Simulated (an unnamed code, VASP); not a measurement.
# TaSeS (TaSSe, 1T): VASP beside the unnamed code, part 2 of 3

One calculation is typed for both programs; each brings its own data sets. How far apart do they land? The cell is invented: As first built, before any earlier steps moved the atoms or strained the cell (in the runner's words): 3x3x1 conventional cells of the TaS2 type (27 atoms: 9 S, 9 Se, 9 Ta); S/Se share their sites, the best of 600 random draws by like-pair counts in two shells; start lattice by linear mixing of the end members' cells; atoms moved at random by 0.02 A. It may not be a known or stable phase. Of the first pair: The structure shown is the start of the unnamed-code relaxation below; VASP solves that cell, so the two are compared at the walk's first step.

VASP 6.6.1 and the unnamed code.

So far: The starting structure; the unnamed code: relaxation, PBE.

## 3. VASP: single point, PBE, start cell, pair 1

Level of this step: PBE; plane waves and PAW (S, Se, Ta_pv); invented cell (VASP).

The same cell, functional, mesh and smearing now go to VASP, with its own data sets.

Lines of VASP's logs that name or quote its potential files are left out.

INCAR

```
SYSTEM = TaSeS
PREC = Accurate
ENCUT = 400
EDIFF = 1E-06
NELM = 120
ISMEAR = 1
SIGMA = 0.15
LREAL = .FALSE.
ALGO = Normal
GGA = PE
NBANDS = 124
LASPH = .TRUE.
LORBIT = 11
LWAVE = .FALSE.
LCHARG = .FALSE.
ISIF = 2
GGA_COMPAT = .FALSE.
KPAR = 4
```

POSCAR

```
TaSeS
1.0
   10.2897700000      0.0000000000      0.0000000000
   -5.1448900000      8.9112000000      0.0000000000
    0.0000000000      0.0000000000      6.2298000000
S Se Ta
9 9 9
Direct
    0.1115220676      0.2223830685      0.2489646538
    0.1114396463      0.5517102074      0.2465729237
    0.2189131706      0.4430155310      0.7484028380
    0.1130433912      0.8911931053      0.2474878808
    0.5580800038      0.1158654278      0.7526405342
    0.4423441156      0.8906544573      0.2504574786
    0.5562219704      0.7786942275      0.7528492086
    0.8907504546      0.1134751773      0.7513242801
    0.7803200609      0.8902841368      0.2474236733
    0.2216160985      0.1154502199      0.7474236733
    0.2214423046      0.7802091750      0.7537320620
    0.4456895932      0.2252221923      0.2484670455
    0.4423388348      0.5526191759      0.2567016598
    0.5567573627      0.4461913098      0.7450800989
    0.7769084756      0.2183544304      0.2480657485
    0.7809085851      0.5589370680      0.2553854056
    0.8876164291      0.4417137984      0.7514847989
    0.8891037105      0.7796031960      0.7518379402
    0.0043858438      0.0016383876      0.9998555331
    0.0008604594      0.3328844600      0.9988121609
    0.9988903881      0.6663412335      0.9983145526
    0.3320117138      0.9968578867      0.9987640053
    0.3338401300      0.3317734985      0.9969661947
    0.3364341971      0.6656567017      0.0058268323
    0.6672864472      0.0012680672      0.0030338053
    0.6647524171      0.3317173894      0.0004815564
    0.6675946326      0.6685070473      0.9986837459
```

KPOINTS

```
Automatic mesh
0
Gamma
3 3 4
0 0 0
```

The projector-augmented-wave data sets are S, Se and Ta_pv (PBE family, release 64).

Command:

```
> mpirun -np 4 vasp_std
```

Numbers of over 12 decimals in the logs are rounded to 6 here.

The program printed:

```text
[banner, memory and clock lines left out]
running    4 mpi-ranks, on    1 nodes
 distrk:  each k-point on    1 cores,    4 groups
 distr:  one band on    1 cores,    1 groups

 POSCAR found type information on POSCAR S SeTa
 POSCAR found :  3 types and      27 ions
|                                                                             |
|               ----> ADVICE to this user running VASP <----                  |
|                                                                             |
|     You have a (more or less) 'large supercell' and for larger cells it     |
|     might be more efficient to use real-space projection operators.         |
|     Therefore, try LREAL= Auto in the INCAR file.                           |
|     Mind: For very accurate calculation, you might also keep the            |
|     reciprocal projection scheme (i.e. LREAL=.FALSE.).                      |
|                                                                             |

 LDA part: xc-table for (Slater+PW92), standard interpolation
 POSCAR, INCAR and KPOINTS ok, starting setup
 FFT: planning ... GRIDC
 FFT: planning ... GRID_SOFT
 FFT: planning ... GRID
 WAVECAR not read
 entering main loop
       N       E                     dE             d eps       ncg     rms          rms(c)
DAV:   1     0.157198632800E+04    0.15720E+04   -0.89050E+04  5320   0.126E+03
DAV:   2    -0.794161235598E+02   -0.16514E+04   -0.16013E+04  5628   0.335E+02
DAV:   3    -0.206073824634E+03   -0.12666E+03   -0.12334E+03  5736   0.840E+01
DAV:   4    -0.210351166863E+03   -0.42773E+01   -0.42236E+01  5528   0.156E+01
DAV:   5    -0.210515110571E+03   -0.16394E+00   -0.16347E+00  6236   0.280E+00    0.521E+01
DAV:   6    -0.199025062929E+03    0.11490E+02   -0.52720E+01  5400   0.185E+01    0.276E+01
DAV:   7    -0.198163130500E+03    0.86193E+00   -0.88323E+00  5244   0.709E+00    0.975E+00
DAV:   8    -0.198136349599E+03    0.26781E-01   -0.18945E+00  6104   0.463E+00    0.371E+00
DAV:   9    -0.198032924768E+03    0.10342E+00   -0.63791E-01  6120   0.226E+00    0.191E+00
DAV:  10    -0.198022554100E+03    0.10371E-01   -0.59098E-02  5752   0.105E+00    0.113E+00
DAV:  11    -0.198023436621E+03   -0.88252E-03   -0.41418E-02  5728   0.730E-01    0.459E-01
DAV:  12    -0.198021189328E+03    0.22473E-02   -0.14725E-02  5960   0.485E-01    0.167E-01
DAV:  13    -0.198021340467E+03   -0.15114E-03   -0.17692E-03  5688   0.132E-01    0.121E-01
DAV:  14    -0.198021493447E+03   -0.15298E-03   -0.35178E-04  5968   0.680E-02    0.553E-02
DAV:  15    -0.198021541674E+03   -0.48227E-04   -0.16011E-04  6064   0.519E-02    0.231E-02
DAV:  16    -0.198021545074E+03   -0.33999E-05   -0.45841E-05  6064   0.291E-02    0.111E-02
DAV:  17    -0.198021547529E+03   -0.24555E-05   -0.73569E-06  4976   0.956E-03    0.531E-03
DAV:  18    -0.198021548281E+03   -0.75117E-06   -0.12943E-06  3064   0.492E-03
   1 F= -.19802155E+03 E0= -.19801408E+03  d E =-.224151E-01
```

Parts of OUTCAR (step 3):

```text
ion  position               nearest neighbor table
   1  0.112  0.222  0.249-  19 2.51  20 2.51  23 2.53
   2  0.111  0.552  0.247-  20 2.49  24 2.50  21 2.55
   3  0.219  0.443  0.748-  20 2.49  23 2.54  24 2.55
   4  0.113  0.891  0.247-  19 2.49  22 2.49  21 2.53
   5  0.558  0.116  0.753-  26 2.47  25 2.53  22 2.53
   6  0.442  0.891  0.250-  22 2.49  24 2.52  25 2.53
   7  0.556  0.779  0.753-  27 2.50  24 2.51  25 2.52
   8  0.891  0.113  0.751-  20 2.49  25 2.53  19 2.54
   9  0.780  0.890  0.247-  25 2.51  27 2.51  19 2.52
  10  0.222  0.115  0.747-  23 2.48  19 2.49  22 2.57
  11  0.221  0.780  0.754-  22 2.46  21 2.50  24 2.58
  12  0.446  0.225  0.248-  26 2.49  23 2.50  22 2.56
  13  0.442  0.553  0.257-  24 2.50  23 2.55  27 2.57
  14  0.557  0.446  0.745-  23 2.53  27 2.53  26 2.54
  15  0.777  0.218  0.248-  25 2.46  20 2.53  26 2.53
  16  0.781  0.559  0.255-  21 2.52  27 2.55  26 2.57
  17  0.888  0.442  0.751-  20 2.51  26 2.52  21 2.52
  18  0.889  0.780  0.752-  27 2.50  19 2.51  21 2.51
  19  0.004  0.002  1.000-   4 2.49  10 2.49   1 2.51  18 2.51   9 2.52   8 2.54  23 3.39  22 3.40
                            21 3.42  20 3.43  27 3.45  25 3.47
  20  0.001  0.333  0.999-   2 2.49   8 2.49   3 2.49  17 2.51   1 2.51  15 2.53  25 3.42  19 3.43
                            23 3.43  24 3.44  21 3.44  26 3.45
  21  0.999  0.666  0.998-  11 2.50  18 2.51  16 2.52  17 2.52   4 2.53   2 2.55  22 3.41  27 3.42
                            19 3.42  26 3.44  20 3.44  24 3.48
  22  0.332  0.997  0.999-  11 2.46   6 2.49   4 2.49   5 2.53  12 2.56  10 2.57  19 3.40  21 3.41
                            25 3.43  24 3.43  26 3.43  23 3.44
  23  0.334  0.332  0.997-  10 2.48  12 2.50   1 2.53  14 2.53   3 2.54  13 2.55  19 3.39  26 3.41
                            24 3.42  20 3.43  22 3.44  27 3.45
  24  0.336  0.666  0.006-  13 2.50   2 2.50   7 2.51   6 2.52   3 2.55  11 2.58  27 3.39  23 3.42
                            25 3.43  22 3.43  20 3.44  21 3.48
  25  0.667  0.001  0.003-  15 2.46   9 2.51   7 2.52   6 2.53   5 2.53   8 2.53  26 3.41  20 3.42
                            27 3.43  22 3.43  24 3.43  19 3.47
  26  0.665  0.332  0.000-   5 2.47  12 2.49  17 2.52  15 2.53  14 2.54  16 2.57  23 3.41  25 3.41
                            22 3.43  21 3.44  27 3.45  20 3.45
  27  0.668  0.669  0.999-   7 2.50  18 2.50   9 2.51  14 2.53  16 2.55  13 2.57  24 3.39  21 3.42
                            25 3.43  19 3.45  23 3.45  26 3.45

  LATTYP: Found a hexagonal cell.
 ALAT       =    10.2897700000
 C/A-ratio  =     0.6054362731

 Subroutine GETGRP returns: Found  1 space group operations
 (whereof  1 operations were pure point group operations)

The static configuration has the point symmetry C_1 .

 Found     19 irreducible k-points:

   k-points           NKPTS =     19   k-points in BZ     NKDIM =     19   number of bands    NBANDS=    124

   dimension x,y,z NGX =    70 NGY =   70 NGZ =   42
   dimension x,y,z NGXF=   140 NGYF=  140 NGZF=   84

   ENCUT  =  400.0 eV  29.40 Ry    5.42 a.u.  16.78 16.78 10.16*2*pi/ulx,y,z

   NELECT =     207.0000    total number of electrons

 k-points in reciprocal lattice and weights: Automatic mesh
   0.00000000  0.00000000  0.00000000       0.028
   0.33333333  0.00000000  0.00000000       0.056
   0.00000000  0.33333333  0.00000000       0.056
  -0.33333333  0.33333333  0.00000000       0.056
   0.33333333  0.33333333  0.00000000       0.056
   0.00000000  0.00000000  0.25000000       0.056
   0.33333333  0.00000000  0.25000000       0.056
   0.00000000  0.33333333  0.25000000       0.056
  -0.33333333  0.33333333  0.25000000       0.056
[...]
-0.33333333  0.33333333  0.50000000       0.056
   0.33333333  0.33333333  0.50000000       0.056

 average (electrostatic) potential at core
       1 -87.0027       2 -86.9969       3 -86.9958       4 -87.0340       5 -87.0277
       6 -87.0386       7 -87.0138       8 -86.9902       9 -86.9924      10 -53.8043
      11 -53.7931      12 -53.7867      13 -53.7634      14 -53.7649      15 -53.7982
      16 -53.7388      17 -53.7727      18 -53.8105      19 -38.9654      20 -38.9961
      21 -38.8908      22 -38.9254      23 -38.8295      24 -39.0426      25 -39.0837
      26 -38.8084      27 -38.8804

 E-fermi :   4.8270

 k-point     1 :       0.0000    0.0000    0.0000
  band No.  band energies     occupation
    ...
    101       4.1376      2.00000
    102       4.1471      2.00000
    103       4.1997      2.00000
    104       4.4132      2.00067
    105       4.4471      2.00200
    106       4.8910      0.34593
    107       4.9291      0.09404
    108       4.9617     -0.02209
    109       6.0575     -0.00000
    110       6.0640     -0.00000
    ...

 k-point     2 :       0.3333    0.0000    0.0000
  band No.  band energies     occupation
    ...
    102       4.7344      1.85510
    103       4.7579      1.69558
    104       4.8101      1.18897
    105       4.8249      1.02374
    106       4.8505      0.73852
    107       5.4727     -0.00000
    108       5.5981     -0.00000
    109       5.6416     -0.00000
    110       5.6810     -0.00000
    111       6.0305     -0.00000
    ...

 k-point     3 :       0.0000    0.3333    0.0000
  band No.  band energies     occupation
    ...
    102       4.7574      1.69973
    103       4.7816      1.48722
    104       4.7942      1.36020
    105       4.8097      1.19407
    106       4.8595      0.64232
    107       5.4740     -0.00000
    108       5.6070     -0.00000
    109       5.6598     -0.00000
    110       5.6745     -0.00000
    111       6.0304     -0.00000
    ...

  Total       10.9823374     12.5145993     23.6038374      0.6765566      1.4405258     -1.3484485
  in kB       30.8027437     35.1003598     66.2029335      1.8975743      4.0403192     -3.7820649
  external PRESSURE =      44.0353457 kB  Pullay stress =       0.0000000 kB

  energy-cutoff  :      400.00
  volume of cell :      571.24
      direct lattice vectors                 reciprocal lattice vectors
    10.289770000  0.000000000  0.000000000     0.097183902  0.056109221  0.000000000
    -5.144890000  8.911200000  0.000000000     0.000000000  0.112218332  0.000000000
     0.000000000  0.000000000  6.229800000     0.000000000  0.000000000  0.160518797

 POSITION                                       TOTAL-FORCE (eV/Angst)
 -----------------------------------------------------------------------------------
      0.00340      1.98170      1.55100         0.007200     -0.059188     -0.470793
     -1.69180      4.91640      1.53610        -0.121652      0.227019     -0.333715
     -0.02670      3.94780      4.66240         0.152747      0.333510      0.651317
     -3.42190      7.94160      1.54180        -0.006573     -0.077729     -0.290454
      5.14640      1.03250      4.68880         0.070834     -0.468846      0.310047
     -0.03070      7.93680      1.56030         0.257956     -0.163647     -0.463733
      1.71710      6.93910      4.69010        -0.165398      0.032554      0.442615
      8.58180      1.01120      4.68060        -0.142509     -0.262929      0.560541
      3.44890      7.93350      1.54140        -0.144151      0.050138     -0.436916
      1.68640      1.02880      4.65630         0.357235     -0.441388     -1.984891
     -1.73550      6.95260      4.69560         0.511609     -0.408178     -2.092620
      3.42730      2.00700      1.54790        -0.121588     -0.396770      2.013187
      1.70840      4.92450      1.59920         0.172617      0.213432      1.393198
      3.43330      3.97610      4.64170        -0.030019      0.005438     -1.543781
      6.87080      1.94580      1.54540         0.043756      0.390609      2.102690
      5.15970      4.98080      1.59100        -0.127661     -0.162574      1.394957
      6.86080      3.93620      4.68160         0.065541      0.221433     -1.936995
      5.13770      6.94720      4.68380         0.054069      0.021078     -2.087280
      0.03670      0.01460      6.22890        -0.822289      0.470006      1.519771
     -1.70380      2.96640      6.22240         1.333635     -0.063992      0.064380
      6.85010      5.93790      6.21930         0.544946      0.222595      1.641429
     -1.71240      8.88320      6.22210         0.414294      0.359435      0.804544
      1.72820      2.95650      6.21090        -1.311057      0.490925      0.194701
      0.03710      5.93180      0.03630        -0.155768      0.041808     -0.394444
      6.85970      0.01130      0.01890         0.015819     -1.033747     -1.068411
      5.13350      2.95600      0.00300        -0.037563     -0.234665     -0.500373
      3.43000      5.95720      6.22160        -0.816030      0.693675      0.511029
 -----------------------------------------------------------------------------------
    total drift:                               -0.000237     -0.000441     -0.000458

  FREE ENERGIE OF THE ION-ELECTRON SYSTEM (eV)
  ---------------------------------------------------
  free  energy   TOTEN  =      -198.0215482806 eV

  energy  without entropy=     -197.9991331810  energy(sigma->0) =     -198.01407658

 total charge
# of ion       s       p       d       tot
------------------------------------------
    1        1.354   2.357   0.000   3.711
    2        1.352   2.364   0.000   3.716
    3        1.354   2.352   0.000   3.706
    4        1.352   2.364   0.000   3.716
    5        1.352   2.364   0.000   3.716
    6        1.353   2.359   0.000   3.712
    7        1.353   2.359   0.000   3.712
    8        1.353   2.359   0.000   3.712
    9        1.353   2.361   0.000   3.714
   10        1.473   2.420   0.069   3.962
   11        1.473   2.424   0.068   3.964
   12        1.472   2.421   0.068   3.962
   13        1.474   2.399   0.064   3.937
   14        1.471   2.410   0.065   3.946
   15        1.472   2.427   0.068   3.968
   16        1.471   2.404   0.062   3.937
   17        1.472   2.424   0.067   3.963
   18        1.472   2.426   0.070   3.968
   19        0.304   6.202   2.272   8.778
   20        0.306   6.206   2.265   8.778
   21        0.308   6.206   2.314   8.828
   22        0.305   6.203   2.295   8.803
   23        0.308   6.208   2.325   8.841
   24        0.300   6.192   2.247   8.739
   25        0.299   6.194   2.234   8.727
   26        0.312   6.213   2.343   8.868
   27        0.306   6.204   2.306   8.816
--------------------------------------------------
tot         28.175  98.823  21.200 148.197

[... 3 further parts left out ...]
```

The run ends at a pressure of 4.40 GPa, with forces up to 2.2 eV/Å.

## 4. Side by side

Known differences besides the potentials themselves: the data sets hold 315 valence electrons in the unnamed code (on its default PAW (the set named soft_2) files) and 207 in VASP; the cutoff is 420 eV in the unnamed code and 400 eV in VASP. Total energies have different zeros and are not compared.

Forces on 7 of the 27 atoms, those with the largest forces and the largest differences (eV/Å; atoms numbered as in POSCAR):

```tsv
atom	unnamed code x, y, z	VASP x, y, z
Se10	0.355, -0.440, -1.945	0.357, -0.441, -1.985
Se11	0.506, -0.406, -2.054	0.512, -0.408, -2.093
Se12	-0.119, -0.392, 1.970	-0.122, -0.397, 2.013
Se15	0.041, 0.390, 2.062	0.044, 0.391, 2.103
Se17	0.065, 0.223, -1.894	0.066, 0.221, -1.937
Se18	0.056, 0.020, -2.045	0.054, 0.021, -2.087
Ta19	-0.810, 0.462, 1.498	-0.822, 0.470, 1.520
```

The forces differ by 15 meV/Å r.m.s., which is 2.0 % of the r.m.s. force of 0.786 eV/Å (both taken over all components).

## 5. The unnamed code: relaxation, PBE

This run makes the geometry at which the two programs are then compared. The cell compared in this pair holds 629.18 Å³, against 571.24 Å³ for the pair before.

The structure compared here is the end of the unnamed-code relaxation.

This is the run of step 2 again, met here at its other cell.

(Part 2 of 3 ends here.)

[Lines on the potential files, build, host, timing and source positions are cut from VASP's logs without a mark.]

[Logs are printed without paths, hosts, clocks, repeated set-up lines and the standing remarks that a program may print on its own settings, such as how far it seeks lower states.]

[Hosts, paths, dates, database ids (printed as entryN), source tags and the programs' standing remarks are cut or masked in the printed files.]

[VASP runs that did not converge can be left out without a line of their own.]
